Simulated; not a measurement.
**RuPbO3: single point with PBE**

The system is RuPbO3.

```
Pb Ru O
1.0
     4.00014    0.00000    0.00000
     0.00000    4.00014    0.00000
     0.00000    0.00000    4.00014
Pb Ru O
1 1 3
Direct
  0.50000 0.50000 0.50000
  0.00000 0.00000 0.00000
  0.50000 0.00000 0.00000
  0.00000 0.50000 0.00000
  0.00000 0.00000 0.50000
```

The cell comes from a database or a generator and needn't be the stable form of this composition.

```
Program             : unnamed code
Task                : single point
Functional          : PBE
Potentials or basis : built-in PAW
Cutoff              : 420 eV (not typed: the program's choice for these potentials)
k mesh              : 7 × 7 × 7
Occupations         : fermi-dirac, width 0.05 eV
Spin                : no spin polarisation
```

```json
{"Pressure": "-2.6 GPa", "Band gap on the k mesh": "none (metal or under the smearing width)"}
```

Levels at points of the mesh, in eV from the Fermi level:
| k point | band 20 | band 21 | band 22 | band 23 | band 24 | band 25 | band 26 | band 27 | band 28 | band 29 |
| --- | --- | --- | --- | --- | --- | --- | --- | --- | --- | --- |
| (0.00, 0.00, 0.00) | -2.83 | -2.83 | -2.83 | -2.37 | -2.37 | -2.37 | 0.02 | 0.02 | 5.78 | 5.78 |

Wall time 8.1 s on 2 threads of Intel(R) Xeon(R) Processor @ 2.50GHz (Skylake/Cascade Lake), with other jobs on the host, peak memory 0.37 GiB.

Caveat: the pressure holds a Pulay correction of +0.6 GPa for the finite cutoff. The run has no spin-orbit coupling, so splittings on Pb are missing.
